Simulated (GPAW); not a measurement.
# TaP (I4_1md) in GPAW: single point with PBE

Aim: the single point of TaP with PBE.

All numbers are computed with GPAW 26.7.0; they aren't measurements. Logs are shortened: lines on timing, memory, paths and dates and some standing lists are left out, and cuts for length are marked. The log counts tension as positive stress, the text compression.

### 1 The structure

The structure is tetragonal, space group I4_1md (No. 109). The conventional cell has a = 3.325 Å, b = 3.325 Å, c = 11.401 Å, α = 90.00°, β = 90.00°, γ = 90.00°. Around Ta (site symmetry 2mm) lie 6 P at 2.53 to 2.54 Å. P (site symmetry 2mm) has 6 Ta at 2.53 to 2.54 Å as nearest neighbours.

The cell is a database's computed one.

### 2 Single point, PBE

Contents of run.py:

```python
from ase.dft.bandgap import bandgap
from ase.io import read, write
from ase.units import GPa
from gpaw import GPAW, PW

atoms = read('POSCAR')

calc = GPAW(mode=PW(600),
            xc='PBE',
            kpts={'size': (11, 11, 11), 'gamma': True},
            occupations={'name': 'methfessel-paxton', 'order': 0, 'width': 0.012},
            nbands=34,
            convergence={'density': 1e-05, 'energy': 1e-05},
            maxiter=150,
            txt='gpaw.txt')
atoms.calc = calc
energy = atoms.get_potential_energy()
forces = atoms.get_forces()
stress = atoms.get_stress()
calc.write('gs.gpw')
write('result.traj', atoms)
print(f'Energy: {energy:.6f} eV')
print('Forces (eV/A):')
print(forces.round(4))
print('Stress (GPa):', (stress / GPa).round(3))
print('Fermi level:', round(calc.get_fermi_level(), 4), 'eV')
print(f'Gap: {bandgap(calc)[0]:.4f} eV, direct: {bandgap(calc, direct=True)[0]:.4f} eV')
```

Contents of POSCAR:

```
TaP
1.0
   -1.6624996000      1.6624996000      5.7006965200
    1.6624996000     -1.6624996000      5.7006965200
    1.6624996000      1.6624996000     -5.7006965200
Ta P
2 2
Direct
    0.7495844200      0.7495844200      0.0000000000
    0.4995844200      0.9995844200      0.5000000000
    0.1664175700      0.1664175700      0.0000000000
    0.9164175700      0.4164175700      0.5000000000
```

Potentials or basis: GPAW PAW data sets (gpaw-data 1.2.1), pw.

The run is started by

```
$ OMP_NUM_THREADS=1 python run.py
```

gpaw.txt:

```text
__  _  _
 | _ |_)|_||  |
 |__||  | ||/\| - 26.7.0

Input parameters:
  mode=PW(ecut=600.0),
  convergence={'density': 1e-05, 'energy': 1e-05},
  kpts=MonkhorstPack(size=(11, 11, 11), gamma=True),
  maxiter=150,
  nbands=34,
  occupations=Occupations(name='methfessel-paxton', order=0, width=0.012),
  xc=XC(name='PBE')

Diagonalizing LCAO Hamiltonian
Converting LCAO to pw mode

       Ta

        P  Ta

       P

Atoms  # Å, Bohr magnetons
|   | symbol |         x |         y |        z |    initial magnetic moments |
|---|--------|-----------|-----------|----------|-----------------------------|
| 0 |     Ta |  0.000000 | -0.000000 | 8.546307 | ( 0.0000,  0.0000,  0.0000) |
| 1 |     Ta |  1.662500 | -0.000000 | 5.695958 | ( 0.0000,  0.0000,  0.0000) |
| 2 |      P | -0.000000 |  0.000000 | 1.897392 | ( 0.0000,  0.0000,  0.0000) |
| 3 |      P |  0.000000 |  1.662500 | 4.747740 | ( 0.0000,  0.0000,  0.0000) |

Unit cell  # Å
| periodic |         x |         y |         z |  lengths |     angles |
|----------|-----------|-----------|-----------|----------|------------|
|      yes | -1.662500 |  1.662500 |  5.700697 | 6.166502 | 148.718864 |
|      yes |  1.662500 | -1.662500 |  5.700697 | 6.166502 | 148.718864 |
|      yes |  1.662500 |  1.662500 | -5.700697 | 6.166502 |  44.825289 |

Number of symmetries: 4
Symmetry operations  # r_c * U_cc + t_c -> r_c
|   | kind |            matrix            |
|---|------|------------------------------|
| 0 |  σ   |  1, 1, 1,  0, 0,-1,  0,-1, 0 |
| 1 |  E   |  1, 0, 0,  0, 1, 0,  0, 0, 1 |
| 2 |  C2  |  0, 1, 0,  1, 0, 0, -1,-1,-1 |
| 3 |  σ   |  0, 0,-1,  1, 1, 1, -1, 0, 0 |

BZ-sampling:
  Number of BZ points: 1331
  Number of IBZ points: 216

  Monkhorst-Pack size: [11, 11, 11]
  Monkhorst-Pack shift: [0, 0, 0]

K-points  # in reciprocal-cell coordinates
|     |                                coordinates |     weight |
|-----|--------------------------------------------|------------|
|   0 | (  0.00000000,   0.00000000,   0.00000000) | 0.00075131 |
|   1 | (  0.09090909,  -0.09090909,  -0.09090909) | 0.00150263 |
|   2 | (  0.09090909,  -0.09090909,   0.00000000) | 0.00300526 |
|   3 | (  0.09090909,  -0.09090909,   0.09090909) | 0.00150263 |
|   4 | (  0.09090909,   0.00000000,  -0.09090909) | 0.00300526 |
|   5 | (  0.09090909,   0.00000000,   0.00000000) | 0.00300526 |
|   6 | (  0.09090909,   0.09090909,  -0.09090909) | 0.00150263 |
|   7 | (  0.18181818,  -0.18181818,  -0.18181818) | 0.00150263 |
|   8 | (  0.18181818,  -0.18181818,  -0.09090909) | 0.00300526 |
|   9 | (  0.18181818,  -0.18181818,   0.00000000) | 0.00300526 |
| ... |                                            |            |
| 215 | (  0.45454545,   0.45454545,   0.45454545) | 0.00601052 |

Plane wave coefficients: 2131
Cutoff: 600.0 eV

Spin-components: 1 (collinear spins)
Bands:           34
Projectors:      22
Spin-degeneracy: 2
Datatype:        complex128

Parallelization:
  kpt:    1
  domain: 1
  band:   1

Density:
  Valence electrons: 36.0
  Components: 1
  Grid points: [35 35 35]
  Charge: 0.0  # |e|

Potential:
  Grid points: [35 35 35]

species:
  Ta:
    name:    Tantalum
    Z:       73.0
    valence: 13
    core:    60
    charge:  0.0  # [|e|]
    compensation charges:
      type: gauss
      rc: 0.42  # [Å]
      lmax: 2
    cutoffs:
      filter: 2.36  # [Å]
      core: 3.45  # [Å]
    projectors
    | kind |    occ | energy [eV] | rcut [Å] |
    |------|--------|-------------|----------|
    |   5s |  2.000 |     -72.790 |    1.365 |
    |   6s |  2.000 |      -5.429 |    1.365 |
    |   5p |  6.000 |     -39.427 |    1.349 |
    |   6p |  0.000 |      -1.396 |    1.349 |
    |   5d |  3.000 |      -3.603 |    1.307 |
    |    d |        |      23.609 |    1.307 |

    Using partial waves for Ta as LCAO basis

  P:
    name:    Phosphorus
    Z:       15.0
    valence: 5
    core:    10
    charge:  0.0  # [|e|]
    compensation charges:
      type: gauss
      rc: 0.30  # [Å]
      lmax: 2
    cutoffs:
      filter: 1.69  # [Å]
      core: 1.81  # [Å]
    projectors
    | kind |    occ | energy [eV] | rcut [Å] |
    |------|--------|-------------|----------|
    |   3s |  2.000 |     -13.968 |    0.953 |
    |   3p |  3.000 |      -5.506 |    0.953 |
    |    s |        |      13.244 |    0.953 |
    |    p |        |      21.705 |    0.953 |
    |    d |        |       0.000 |    0.953 |

    Using partial waves for P as LCAO basis

Reference energy: -866950.710119  # eV

eigensolver:
  PPCG
  Converge bands: occupied
  niter=2

density mixing:
  MSR1-Mixer
  Pratt-step length: 0.05
  Maximum mixing coefficient: 0.75
  Old densities: 10
  SVD Regularization: 0.005
  Good broyden scale: 1.0
  Trust region scale: 1.0
  Backstep threshold: 4.0
  History deletion threshold: 6.0
  Fourier metric: weight=20.0, sigma=0.015

occupation numbers:
  Methfessel-Paxton:
    width: 0.0120  # eV
    order: 0

poisson solver:
  ecut: 4800.0  # eV

xc functional:
  name: PBE with 2 nearest neighbor stencil

convergence criteria:
- Maximum integral of absolute [dens]ity change: 1e-05 electrons / valence electron
- Maximum [total energy] change in last 3 cyles: 1e-05 eV / valence electron
- Maximum integral of absolute [eigenst]ate change: 4e-08 eV^2 / valence electron
maximum number of iterations: 150

SCF iterations
|iter     | |      energy | eigst |  dens |
|---------|-|-------------|-------|-------|
|iter:   1| |  -34.690532 | +0.27 |       |
|iter:   2| |  -34.604565 | -2.15 | -1.19 |
|iter:   3| |  -34.242123 | -1.55 | -1.23 |
|iter:   4| |  -34.254904 | -3.31 | -1.78 |
|iter:   5| |  -34.261128 | -3.56 | -2.09 |
|iter:   6| |  -34.261100 | -4.94 | -2.99 |
|iter:   7| |  -34.261116c| -6.34 | -3.75 |
|iter:   8| |  -34.261099c| -6.81 | -3.58 |
|iter:   9| |  -34.261099c| -7.76c| -4.29 |
|iter:  10| |  -34.261099c| -8.26c| -5.03c|

Converged in 10 steps
Energy contributions relative to reference atoms: (reference = -866950.710119)

Energy contributions:
  Kinetic:          30.987646
  Coulomb:         -30.459137
  Zero:             -0.519734
  External:          0.000000
  Xc:              -34.269833
  Entropy:          -0.000081
  Spinorbit:         0.000000
  ----------------------------
  Free energy:     -34.261139
  Extrapolated:    -34.261099

dipole moment: (-7.739194, -13.144213, 64.577719)  # |e|*Ang

Fermi level: 11.513
Eigenvalues  # (at kpt = [0.000, 0.000, 0.000])
| band index |      eig [eV] | occ [0-2] |
|------------|---------------|-----------|
|          0 |       -56.385 |     2.000 |
|        ... |               |           |
|         10 |         4.474 |     2.000 |
|         11 |         8.139 |     2.000 |
|         12 |         8.980 |     2.000 |
|         13 |         8.980 |     2.000 |
|         14 |         9.025 |     2.000 |
|         15 |         9.535 |     2.000 |
[... 8 lines left out ...]
|         24 |        15.856 |     0.000 |
|         25 |        15.856 |     0.000 |
|        ... |               |           |
|         33 |        24.058 |     0.000 |

No gap
No difference between direct/indirect transitions

Forces  # eV/Ang
|       x |       y |        z |
|---------|---------|----------|
| 0.00000 | 0.00000 | -0.01382 |  # Ta   0
| 0.00000 | 0.00000 | -0.01270 |  # Ta   1
| 0.00000 | 0.00000 |  0.01295 |  # P    2
| 0.00000 | 0.00000 |  0.01354 |  # P    3

Stress tensor  # eV/Ang^3
|         x |         y |         z |
|-----------|-----------|-----------|
| -0.016158 |  0.000000 |  0.000000 |
|  0.000000 | -0.016159 | -0.000000 |
|  0.000000 | -0.000000 | -0.011485 |

# Writing to gs.gpw (mode='')
```

Run time: 12 min. Hardware: 1 thread of Arm Neoverse V1, shared host; peak memory 0.55 GiB.

Results:

```
Free energy            : -34.2611 eV
Pressure               : 2.3 GPa
Largest force          : 0.014 eV/Å
Band gap on the k mesh : none (metal or under the smearing width)
```

Forces in eV/Å, atoms in the order of the input:
```
Ta   0.000  0.000 -0.014
Ta   0.000  0.000 -0.013
P    0.000  0.000  0.013
P    0.000  0.000  0.014
```

Stress tensor (GPa, compression positive):
```
2.59 0.00 0.00
0.00 2.59 0.00
0.00 0.00 1.84
```

Caveat: the program warned that so skewed a cell can give wrong results.
